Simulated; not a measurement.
Ga: equation of state with PBE

Ga:

```xyz
1
Lattice="-1.3844 1.3844 2.3112 1.3844 -1.3844 2.3112 1.3844 1.3844 -2.3112" Properties=species:S:1:pos:R:3 pbc="T T T"
Ga    0.0000    0.0000    0.0000
```

This isn't the form of Ga at room conditions, which is orthorhombic.

* Program: an electronic-structure code
* Task: equation of state
* Functional: PBE
* Potentials or basis: all-electron LAPW, scalar-relativistic
* Basis error allowed: 0.0005 eV/atom
* k mesh: 13 × 13 × 13
* Occupations: fermi-dirac, width 0.05 eV
* Spin: no spin polarisation

* Equilibrium volume: 18.84 Å³/atom (rough: see the caveat)
* Bulk modulus at fixed shape and positions: 49 GPa (rough)

Energy against volume, from the lowest point:
| volume (Å³/atom) | energy (meV/atom) |
| --- | --- |
| 16.655 | 50.02 |
| 17.010 | 33.52 |
| 17.364 | 20.80 |
| 17.718 | 11.46 |
| 18.073 | 5.11 |
| 18.427 | 1.40 |
| 18.781 | 0.00 |

All runs of the series together: 87 s on 1 thread of Arm Neoverse V2, on a shared host.

Caveat: the minimum lies near or beyond the end of the volumes run; the cell was scaled at fixed shape and fractional positions, which overstates the stiffness of a crystal with free parameters, most of all of layers and chains.
